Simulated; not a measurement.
**Mo2C: band structure with PBEsol**

Mo2C:

```
CELL_PARAMETERS angstrom
3.05605 0.00000 0.00000
-1.52802 2.64662 0.00000
0.00000 0.00000 4.63896
ATOMIC_POSITIONS crystal
Mo 0.66667 0.33333 0.75023
Mo 0.33333 0.66667 0.24977
C 0.00000 0.00000 0.50000
```

The cell comes from a database or a generator and needn't be the stable form of this composition.

```
Program                             : unnamed code
Task                                : band structure
Functional                          : PBEsol
Potentials or basis                 : built-in PAW
Cutoff                              : 420 eV (not typed: the program's choice for these potentials)
k mesh                              : 10 × 10 × 6
Occupations                         : fermi-dirac, width 0.05 eV
Spin                                : spin-orbit coupling, no magnetisation
Path                                : [["G", "M", "K", "G", "A", "L", "H", "A"], ["L", "M"], ["K", "H"]]
Points for each segment of the path : 14
```

| Item | Value |
| --- | --- |
| Pressure | -5.8 GPa |
| Largest force | 0.129 eV/Å |
| Band gap on the k mesh | none (metal or under the smearing width) |

Forces on the atoms (eV/Å):
```
Mo   0.000  0.000 -0.129
Mo   0.000  0.000  0.129
C    0.000  0.000  0.000
```

Stress tensor (GPa, compression positive):
```
-6.50  0.00  0.00
 0.00 -6.50  0.00
 0.00  0.00 -4.48
```

Levels at the corners of the path, in eV from the Fermi level:
```csv
point,band 28,band 29,band 30,band 31,band 32,band 33,band 34,band 35,band 36,band 37
Γ,-1.34,-1.32,-1.32,-1.15,-1.15,-1.03,-1.03,-0.97,-0.97,0.57
M,-2.66,-1.24,-1.24,1.16,1.16,2.00,2.00,2.52,2.52,2.59
K,-3.01,-3.00,-3.00,1.49,1.49,1.54,1.54,1.86,1.86,1.98
Γ,-1.34,-1.32,-1.32,-1.15,-1.15,-1.03,-1.03,-0.97,-0.97,0.57
A,-2.12,-2.02,-2.02,-2.01,-2.01,0.74,0.74,0.78,0.78,1.34
L,-1.82,-1.45,-1.45,-0.38,-0.38,0.70,0.70,1.54,1.54,2.06
H,-2.14,-2.14,-2.14,-0.51,-0.51,0.47,0.47,0.47,0.47,3.20
A,-2.12,-2.02,-2.02,-2.01,-2.01,0.74,0.74,0.78,0.78,1.34
L,-1.82,-1.45,-1.45,-0.38,-0.38,0.70,0.70,1.54,1.54,2.06
M,-2.66,-1.24,-1.24,1.16,1.16,2.00,2.00,2.52,2.52,2.59
K,-3.01,-3.00,-3.00,1.49,1.49,1.54,1.54,1.86,1.86,1.98
H,-2.14,-2.14,-2.14,-0.51,-0.51,0.47,0.47,0.47,0.47,3.20
```

It took 19 s on 2 threads of AMD EPYC 7R43 64-Core Processor (Zen 3), on a shared host, peak memory 0.57 GiB.

Caveat: the PAW data sets come from PBE, with cores solved anew for the run's functional, which leaves a small shift of forces and pressure.
